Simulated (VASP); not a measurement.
# KNbO3 (P1) in VASP: convergence with ENCUT

Aim: find how far ENCUT must go before the results for KNbO3 settle, at r2SCAN. This setting moves, with any that are tied to it; all else stays.

All numbers are computed with VASP 6.6.1; they aren't measurements. Logs are shortened: lines on timing, memory, paths and dates and some standing lists are left out, and cuts for length are marked.

## (1) The cell of the first run

The typed cell holds 5 atoms: a = 3.996 Å, b = 3.996 Å, c = 4.063 Å, α = 90.00°, β = 90.00°, γ = 90.00°.

The cell isn't the ideal one: atoms moved at random, drawn with an rms of 0.02 Å.

## (2) With ENCUT 200 eV

Contents of INCAR:

```
ALGO = Normal
EDIFF = 1E-6
ENCUT = 200
ISIF = 2
ISMEAR = 0
LASPH = T
LCHARG = F
LMIXTAU = T
LREAL = F
LWAVE = F
METAGGA = R2SCAN
NBANDS = 28
NELM = 100
PREC = Accurate
SIGMA = 0.02
```

Contents of KPOINTS:

```
k-points
0
Gamma
  5 5 5
```

Contents of POSCAR:

```
KNbO3
1.0
    3.9960000000      0.0000000000      0.0000000000
    0.0000000000      3.9960000000      0.0000000000
    0.0000000000      0.0000000000      4.0630000000
Nb K O
1 1 3
Direct
    0.5005070000      0.4999230000      0.4998300000
   -0.0002780000      0.0000300000      0.0200010000
   -0.0032430000      0.4977540000      0.5433230000
    0.4979330000      0.0019450000      0.5365450000
    0.5016250000      0.4992690000      0.0424560000
```

Potentials or basis: VASP PAW PBE potentials, release 64 (Nb_sv, K_sv, O).

Launch:

```console
cat potpaw_PBE.64/Nb_sv/POTCAR potpaw_PBE.64/K_sv/POTCAR potpaw_PBE.64/O/POTCAR > POTCAR
mpirun -np 1 vasp_std > vasp.out
```

It took 2.6 min on 1 thread of Intel Xeon Platinum 8259CL at 2.50GHz (Skylake/Cascade Lake), shared host; peak memory 0.14 GiB.

What came out:

```yaml
Free_energy: -64.9026 eV
Largest_force: 2.228 eV/Å
Band_gap_on_the_k_mesh: 2.19 eV, indirect (least direct gap 3.16 eV)
```

## (3) With ENCUT 250 eV

Changes to INCAR since step 2:

```diff
@@ -2,3 +2,3 @@
 EDIFF = 1E-6
-ENCUT = 200
+ENCUT = 250
 ISIF = 2
```

KPOINTS is that of step 2.

POSCAR is that of step 2.

Potentials or basis: VASP PAW PBE potentials, release 64 (Nb_sv, K_sv, O).

Launch:

```console
cat potpaw_PBE.64/Nb_sv/POTCAR potpaw_PBE.64/K_sv/POTCAR potpaw_PBE.64/O/POTCAR > POTCAR
mpirun -np 1 vasp_std > vasp.out
```

It took 3 min on 1 thread of Intel Xeon Platinum 8259CL at 2.50GHz (Skylake/Cascade Lake), shared host; peak memory 0.17 GiB.

What came out:

```yaml
Free_energy: -64.1475 eV
Largest_force: 0.217 eV/Å
Band_gap_on_the_k_mesh: 2.25 eV, indirect (least direct gap 2.90 eV)
```

## (4) With ENCUT 300 eV

Changes to INCAR since step 3:

```diff
@@ -2,3 +2,3 @@
 EDIFF = 1E-6
-ENCUT = 250
+ENCUT = 300
 ISIF = 2
```

KPOINTS is that of step 3.

POSCAR is that of step 3.

Launch:

```console
cat potpaw_PBE.64/Nb_sv/POTCAR potpaw_PBE.64/K_sv/POTCAR potpaw_PBE.64/O/POTCAR > POTCAR
mpirun -np 1 vasp_std > vasp.out
```

Run time: 2.6 min. Hardware: 1 thread of Intel Xeon Platinum 8259CL at 2.50GHz (Skylake/Cascade Lake), shared host; peak memory 0.18 GiB.

Results:

| Quantity | Value |
| --- | --- |
| Free energy | -63.2968 eV |
| Largest force | 0.251 eV/Å |
| Band gap on the k mesh | 2.12 eV, indirect (least direct gap 2.84 eV) |

## (5) With ENCUT 350 eV

Changes to INCAR since step 4:

```diff
@@ -2,3 +2,3 @@
 EDIFF = 1E-6
-ENCUT = 300
+ENCUT = 350
 ISIF = 2
```

KPOINTS is that of step 4.

POSCAR is that of step 4.

Launch:

```console
cat potpaw_PBE.64/Nb_sv/POTCAR potpaw_PBE.64/K_sv/POTCAR potpaw_PBE.64/O/POTCAR > POTCAR
mpirun -np 1 vasp_std > vasp.out
```

Run time: 4 min. Hardware: 1 thread of Intel Xeon Platinum 8259CL at 2.50GHz (Skylake/Cascade Lake), shared host; peak memory 0.19 GiB.

What came out:

* Free energy: -62.9607 eV
* Largest force: 0.179 eV/Å
* Band gap on the k mesh: 2.13 eV, indirect (least direct gap 2.85 eV)

## (6) With ENCUT 400 eV

Changes to INCAR since step 5:

```diff
@@ -2,3 +2,3 @@
 EDIFF = 1E-6
-ENCUT = 350
+ENCUT = 400
 ISIF = 2
```

KPOINTS is that of step 5.

POSCAR is that of step 5.

Potentials or basis: VASP PAW PBE potentials, release 64 (Nb_sv, K_sv, O).

Launch:

```console
cat potpaw_PBE.64/Nb_sv/POTCAR potpaw_PBE.64/K_sv/POTCAR potpaw_PBE.64/O/POTCAR > POTCAR
mpirun -np 1 vasp_std > vasp.out
```

Wall time 8.3 min (1 thread of Intel Xeon Platinum 8259CL at 2.50GHz (Skylake/Cascade Lake), shared host); peak memory 0.22 GiB.

What came out:

```
Free energy            : -62.8392 eV
Largest force          : 0.169 eV/Å
Band gap on the k mesh : 2.12 eV, indirect (least direct gap 2.83 eV)
```

## (7) With ENCUT 450 eV

Changes to INCAR since step 6:

```diff
@@ -2,3 +2,3 @@
 EDIFF = 1E-6
-ENCUT = 400
+ENCUT = 450
 ISIF = 2
```

KPOINTS is that of step 6.

POSCAR is that of step 6.

Launch:

```console
cat potpaw_PBE.64/Nb_sv/POTCAR potpaw_PBE.64/K_sv/POTCAR potpaw_PBE.64/O/POTCAR > POTCAR
mpirun -np 1 vasp_std > vasp.out
```

It took 8.8 min on 1 thread of Intel Xeon Platinum 8259CL at 2.50GHz (Skylake/Cascade Lake), shared host; peak memory 0.23 GiB.

What came out:

| Item | Value |
| --- | --- |
| Free energy | -62.7840 eV |
| Largest force | 0.164 eV/Å |
| Band gap on the k mesh | 2.12 eV, indirect (least direct gap 2.82 eV) |

## (8) With ENCUT 500 eV

Changes to INCAR since step 7:

```diff
@@ -2,3 +2,3 @@
 EDIFF = 1E-6
-ENCUT = 450
+ENCUT = 500
 ISIF = 2
```

KPOINTS is that of step 7.

POSCAR is that of step 7.

Launch:

```console
cat potpaw_PBE.64/Nb_sv/POTCAR potpaw_PBE.64/K_sv/POTCAR potpaw_PBE.64/O/POTCAR > POTCAR
mpirun -np 1 vasp_std > vasp.out
```

Run time: 10 min. Hardware: 1 thread of Intel Xeon Platinum 8259CL at 2.50GHz (Skylake/Cascade Lake), shared host; peak memory 0.24 GiB.

What came out:

```
Free energy            : -62.7704 eV
Pressure               : -0.9 GPa
Largest force          : 0.164 eV/Å
Band gap on the k mesh : 2.12 eV, indirect (least direct gap 2.82 eV)
```

## (9) With ENCUT 600 eV

Changes to INCAR since step 8:

```diff
@@ -2,3 +2,3 @@
 EDIFF = 1E-6
-ENCUT = 500
+ENCUT = 600
 ISIF = 2
```

KPOINTS is that of step 8.

POSCAR is that of step 8.

Potentials or basis: VASP PAW PBE potentials, release 64 (Nb_sv, K_sv, O).

Launch:

```console
cat potpaw_PBE.64/Nb_sv/POTCAR potpaw_PBE.64/K_sv/POTCAR potpaw_PBE.64/O/POTCAR > POTCAR
mpirun -np 1 vasp_std > vasp.out
```

It took 7 min on 1 thread of Intel Xeon Platinum 8259CL at 2.50GHz (Skylake/Cascade Lake), shared host; peak memory 0.28 GiB.

Results:

```yaml
Free_energy: -62.7804 eV
Pressure: -1.0 GPa
Largest_force: 0.165 eV/Å
Band_gap_on_the_k_mesh: 2.12 eV, indirect (least direct gap 2.82 eV)
```

## (10) With ENCUT 800 eV

Changes to INCAR since step 9:

```diff
@@ -2,3 +2,3 @@
 EDIFF = 1E-6
-ENCUT = 600
+ENCUT = 800
 ISIF = 2
```

KPOINTS is that of step 9.

POSCAR is that of step 9.

Potentials or basis: VASP PAW PBE potentials, release 64 (Nb_sv, K_sv, O).

Launch:

```console
cat potpaw_PBE.64/Nb_sv/POTCAR potpaw_PBE.64/K_sv/POTCAR potpaw_PBE.64/O/POTCAR > POTCAR
mpirun -np 1 vasp_std > vasp.out
```

OUTCAR:

```text
EDIFF = 1E-6
   ENCUT = 800
   ISIF = 2
   ISMEAR = 0
   LASPH = T
   LREAL = F
   METAGGA = R2SCAN
   NELM = 100
   PREC = Accurate

 ion  position               nearest neighbor table
   1  0.501  0.500  0.500-   5 1.86   3 1.99   4 2.00   4 2.01   3 2.02   5 2.20
   2  1.000  0.000  0.020-   3 2.78   3 2.79   4 2.80   4 2.81   5 2.82   5 2.82   5 2.83   5 2.83

   3  0.997  0.498  0.543-   1 1.99   1 2.02   2 2.78   2 2.79
   4  0.498  0.002  0.537-   1 2.00   1 2.01   2 2.80   2 2.81
   5  0.502  0.499  0.042-   1 1.86   1 2.20   2 2.82   2 2.82   2 2.83   2 2.83

  LATTYP: Found a simple tetragonal cell.
 ALAT       =     3.9960000000
 C/A-ratio  =     1.0167667668

  Lattice vectors:

 A1 = (   3.9960000000,   0.0000000000,   0.0000000000)
 A2 = (   0.0000000000,   3.9960000000,   0.0000000000)
 A3 = (   0.0000000000,   0.0000000000,   4.0630000000)

Analysis of symmetry for initial positions (statically):
=====================================================================
 Subroutine PRICEL returns:
 Original cell was already a primitive cell.

 Routine SETGRP: Setting up the symmetry group for a
 simple tetragonal supercell.

 Subroutine GETGRP returns: Found  1 space group operations
 (whereof  1 operations were pure point group operations)
 out of a pool of 16 trial point group operations.

The static configuration has the point symmetry C_1 .

Analysis of symmetry for dynamics (positions and initial velocities):
=====================================================================
 Subroutine PRICEL returns:
 Original cell was already a primitive cell.

 Routine SETGRP: Setting up the symmetry group for a
 simple tetragonal supercell.

 Subroutine GETGRP returns: Found  1 space group operations
 (whereof  1 operations were pure point group operations)
 out of a pool of 16 trial point group operations.

The dynamic configuration has the point symmetry C_1 .

 Subroutine INISYM returns: Found  1 space group operations
 (whereof  1 operations are pure point group operations),
 and found     1 'primitive' translations

----------------------------------------------------------------------------------------

                                     Primitive cell

  volume of cell :      64.8780

  direct lattice vectors                    reciprocal lattice vectors
     3.996000000  0.000000000  0.000000000     0.250250250  0.000000000  0.000000000
[... 74 lines left out ...]
   k-points           NKPTS =     63   k-points in BZ     NKDIM =     63   number of bands    NBANDS=     28
   number of dos      NEDOS =    301   number of ions     NIONS =      5
   total plane-waves  NPLWV =  64000
   dimension x,y,z NGX =    40 NGY =   40 NGZ =   40
   dimension x,y,z NGXF=    80 NGYF=   80 NGZF=   80
   ions per type =               1   1   3
   NGX,Y,Z   is equivalent  to a cutoff of  16.64, 16.64, 16.37 a.u.
   NGXF,Y,Z  is equivalent  to a cutoff of  33.28, 33.28, 32.73 a.u.
 SYSTEM =  unknown system
   PREC   = accura    normal or accurate (medium, high low for compatibility)
   ISTART =      0    job   : 0-new  1-cont  2-samecut
   ICHARG =      2    charge: 1-file 2-atom 10-const
   ISPIN  =      1    spin polarized calculation?
   LNONCOLLINEAR =      F non collinear calculations
   LSORBIT =      F    spin-orbit coupling
   LASPH  =      T    aspherical Exc in radial PAW
   ENCUT  =  800.0 eV  58.80 Ry    7.67 a.u.   9.22  9.22  9.37*2*pi/ulx,y,z
   NELM   =    100;   NELMIN=  2; NELMDL= -5     # of ELM steps
   EDIFF  = 0.1E-05   stopping-criterion for ELM
   LREAL  =      F    real-space projection
   EDIFFG = 0.1E-04   stopping-criterion for IOM
   NSW    =      0    number of steps for IOM
   IBRION =     -1    ionic relax: 0-MD 1-quasi-New 2-CG
[... 8 lines left out ...]
   EMIN   =  10.00;   EMAX   =-10.00  energy-range for DOS
   EFERMI =   0.00;   METHOD = LEGACY
   ISMEAR =     0;   SIGMA  =   0.02  broadening in eV -4-tet -1-fermi 0-gaus
   EFERMI_NEDOS =   21; number of points for ismear=-14 and -15
   IALGO  =     38    algorithm
   IMIX   =      4    mixing-type and parameters
     AMIX     =   0.40;   BMIX     =  1.00
     AMIX_MAG =   1.60;   BMIX_MAG =  1.00
  volume/ion in A,a.u.               =      12.98        87.56
  Fermi-wavevector in a.u.,A,eV,Ry     =   1.393356  2.633062 26.414925  1.941442
  Thomas-Fermi vector in A             =   2.517010
   LORBIT       =      0    0 simple, 1 ext, 2 COOP (PROOUT), +10 PAW based schemes
   METAGGA = R2SCAN    functional components
   LHFCALC =     F    Hartree Fock is set to
   AEXX    =    0.0000 exact exchange contribution
   IVDW    =     0    specifies the selected vdW correction
   LEPSILON=     F    determine dielectric tensor
   LRPA    =     F    only Hartree local field effects (RPA)
 non-spin polarized calculation
 Gauss-broadening in eV      SIGMA  =   0.02
  energy-cutoff  :      800.00
  volume of cell :       64.88
 maximum number of plane-waves:      3354
 NGX is ok and might be reduce to    40
   NGX = 19   NGY = 19   NGZ = 19

 number of electron      40.0000001 magnetization

 Free energy of the ion-electron system (eV)
  ---------------------------------------------------
  ext. energy  EPLUGINS =         0.00000000
  ---------------------------------------------------
  free energy    TOTEN  =       -62.79351418 eV

  energy without entropy =      -62.79351418  energy(sigma->0) =      -62.79351418

 E-fermi :   2.8664     XC(G=0): -11.3828

 val. band max:        2.7651496096   @ k =  -0.4000  -0.4000   0.4000
 cond. band min:       4.8858747998   @ k =   0.0000   0.0000   0.0000
 fundamental gap:      2.1207251902
 Fermi energy:         2.8664228508

 k-point     1 :       0.0000    0.0000    0.0000
  band No.  band energies     occupation
      1     -53.7530      2.00000
      2     -29.1880      2.00000
      3     -29.0537      2.00000
      4     -29.0517      2.00000
      5     -25.6455      2.00000
      6     -15.2843      2.00000
[... 733 lines left out ...]
     27      12.7479      0.00000
     28      12.8507      0.00000

 [... further k-points ...]
[... 5 lines left out ...]
  --------------------------------------------------------------------------------------
  -------------------------------------------------------------------------------------
  Total       -0.7582083     -0.5781634      0.2066237      0.0031698     -0.0202676      0.0067522
  in kB      -18.7241161    -14.2778689      5.1026167      0.0782786     -0.5005127      0.1667482
  external PRESSURE =      -9.2997894 kB  Pullay stress =       0.0000000 kB

 VOLUME and BASIS-vectors are now :
 -----------------------------------------------------------------------------
  energy-cutoff  :      800.00
  volume of cell :       64.88
      direct lattice vectors                 reciprocal lattice vectors
     3.996000000  0.000000000  0.000000000     0.250250250  0.000000000  0.000000000
     0.000000000  3.996000000  0.000000000     0.000000000  0.250250250  0.000000000
     0.000000000  0.000000000  4.063000000     0.000000000  0.000000000  0.246123554

 POSITION                                       TOTAL-FORCE (eV/Angst)
 -----------------------------------------------------------------------------------
      2.00003      1.99769      2.03081         0.058440     -0.026348      0.047172
      3.99489      0.00012      0.08126        -0.000788     -0.001481     -0.061449
      3.98304      1.98902      2.20752         0.068594      0.088928     -0.121093
      1.98974      0.00777      2.17998        -0.037879     -0.118670      0.008291
      2.00449      1.99508      0.17250        -0.088366      0.057571      0.127079
 -----------------------------------------------------------------------------------
    total drift:                                0.000345     -0.000502     -0.000072

  FREE ENERGIE OF THE ION-ELECTRON SYSTEM (eV)
  ---------------------------------------------------
  free  energy   TOTEN  =       -62.7935141825 eV

  energy  without entropy=      -62.7935141825  energy(sigma->0) =      -62.79351418
```

OSZICAR:

```text
N       E                     dE             d eps       ncg     rms          rms(c)
DAV:   1     0.485207881325E+03    0.48521E+03   -0.28345E+04  3528   0.206E+03
DAV:   2    -0.420564023496E+02   -0.52726E+03   -0.50800E+03  4148   0.570E+02
DAV:   3    -0.842403963312E+02   -0.42184E+02   -0.41836E+02  5692   0.149E+02
[... 18 lines left out ...]
DAV:  22    -0.627935098047E+02   -0.10441E-04   -0.15099E-05  4256   0.305E-02    0.168E-02
DAV:  23    -0.627935136743E+02   -0.38696E-05   -0.14502E-05  4768   0.320E-02    0.864E-03
DAV:  24    -0.627935157985E+02   -0.21243E-05   -0.16791E-06  2508   0.133E-02    0.111E-02
DAV:  25    -0.627935143269E+02    0.14716E-05   -0.88818E-07  2324   0.877E-03    0.422E-03
DAV:  26    -0.627935141825E+02    0.14435E-06   -0.17111E-07  2076   0.494E-03
   1 F= -.62793514E+02 E0= -.62793514E+02  d E =-.573377E-14
```

Run time: 22 min. Hardware: 1 thread of Intel Xeon Platinum 8259CL at 2.50GHz (Skylake/Cascade Lake), shared host; peak memory 0.4 GiB.

Results:

| Quantity | Value |
| --- | --- |
| Free energy | -62.7935 eV |
| Pressure | -0.9 GPa |
| Largest force | 0.165 eV/Å |
| Band gap on the k mesh | 2.12 eV, indirect (least direct gap 2.82 eV) |

## (11) Result

```
 ENCUT  energy less the tightest run, at zero smearing (meV/atom)  largest force (eV/Å)  gap on the mesh (eV)  SCF cycles  CPU time (s)  peak memory (GiB)
200 eV                                                    -421.82                 2.228                 2.190          23           160               0.14
250 eV                                                    -270.79                 0.217                 2.248          25           180               0.17
300 eV                                                    -100.65                 0.251                 2.115          19           160               0.18
350 eV                                                     -33.43                 0.179                 2.133          23           240               0.19
400 eV                                                      -9.13                 0.169                 2.123          29           500               0.22
450 eV                                                       1.90                 0.164                 2.118          29           530               0.23
500 eV                                                       4.63                 0.164                 2.117          22           600               0.24
600 eV                                                       2.62                 0.165                 2.119          23           420               0.28
800 eV                                                       0.00                 0.165                 2.121          26          1300                0.4
```

Against the tightest run, the largest force stays within 0.005 eV/Å from 400 eV on; the gap on the mesh stays within 0.01 eV from 400 eV on. Not settled before the last step: the energy (to 1 meV/atom). The tightest run that finished is the yardstick and may itself not be fully converged.

Caveats: the PAW data sets were made with another functional, which shifts forces and pressure a little; an odd mesh through Γ misses points on the zone boundary, where band edges often lie.
